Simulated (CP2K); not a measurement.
The system is Pa.

```xyz
1
Lattice="3.2131 0.0000 0.0000 -1.5815 2.7969 0.0000 -0.8158 -1.3985 2.7754" Properties=species:S:1:pos:R:3 pbc="T T T"
Pa    0.0000    0.0000    0.0000
```

Base run:

| Quantity | Value |
| --- | --- |
| Program | CP2K 2026.2 |
| Functional | rev-vdW-DF2 |
| Potentials or basis | GTH_POTENTIALS Pa GTH-PBE-q13; DZVP-MOLOPT-SR-GTH basis |
| Density cutoff | 9184 eV |
| k mesh | 11 × 11 × 11 |
| Occupations | fermi-dirac, width 0.05 eV |
| Spin | no spin polarisation |

Its results: band gap on the k mesh none (metal or under the smearing width); pressure 1.5 GPa.

After a change of settings the same cell gave: band gap on the k mesh none (metal or under the smearing width); pressure 3.6 GPa. Which change was it?
A. functional from rev-vdW-DF2 to optB88-vdW
B. functional from rev-vdW-DF2 to PBEsol
C. functional from rev-vdW-DF2 to HLE17
D. functional from rev-vdW-DF2 to RPBE

D.

Caveats: the potentials were made for another functional, which shifts forces and pressure; spin-orbit coupling is left out, which moves the levels of the heavy elements; the basis of atomic orbitals isn't converged, which shifts pressures, moduli and gaps.

Time and hardware: 7 timed runs behind this needed 2.8 to 6.2 min of wall time each (median 3 min), on 4 threads of AMD EPYC 9R45 (Zen 5). For example: RPBE single point, 2.9 min; PBE single point, 3 min; rev-vdW-DF2 single point, 3.1 min; HLE17 single point, 6.2 min. This isn't a like-for-like benchmark. The hosts were shared with other jobs, which can slow a run.
